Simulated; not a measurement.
Runs of the program on CuO (Tenorite). The structure is monoclinic, space group C2/c (No. 15). Conventional cell: a = 4.684 Å, b = 3.423 Å, c = 5.129 Å, α = 90.00°, β = 99.54°, γ = 90.00°. Cu (site symmetry -1) is surrounded by 4 O at 1.95 to 1.96 Å. O (site symmetry 2) has 4 Cu at 1.95 to 1.96 Å as nearest neighbours.

```csv
level,share of exact exchange,gap on the mesh (eV),pressure (GPa),largest force (eV/Å)
HSE06 form with a typed share of exact exchange,0.1,none,(a),0.27
HSE06 form with a typed share of exact exchange,0.35,none,-2.0,0.26
HSE06,0.25,none,0.1,0.27
HSE06 form with a typed share of exact exchange,0.15,none,2.3,0.27
HSE06 form with a typed share of exact exchange,0.5,none,(b),0.23
HSE06 form with a typed share of exact exchange,0,none,5.8,0.26
```

Alike in all rows: task single point; potentials or basis built-in PAW; no spin polarisation; cell as given; k mesh 6 × 6 × 3; cutoff (eV) 420; smearing fermi-dirac 0.05 eV; the mesh is coarse, so values aren't converged.

Question: Fill in the values left out.

Answer: (a) 3.4; (b) -5.1.

Caveats: all runs use coarse meshes; the run has no spin polarisation; the PAW data sets come from PBE, with cores solved anew for the run's functional, which leaves a small shift of forces and pressure (some runs); the thresholds are loose for stress (some runs); the PAW data sets were made with another functional, which shifts forces and pressure a little (some runs).

A gap of «none» marks a metal or a gap under the smearing width.

Cost: 6 timed runs behind this (inputs of 4 atoms) took 0.97 to 33 s of wall time each (median 27 s), on 2 threads of Arm Neoverse V2. For example: HSE06 single point, 28 s. Launch command: `dft run input.yaml --threads 2 --pin off --max-ram 5632MiB --backend cpu --events-out ev --progress --plain --runs-dir out`. The hosts were shared, so the times are rough. The program was a development build.
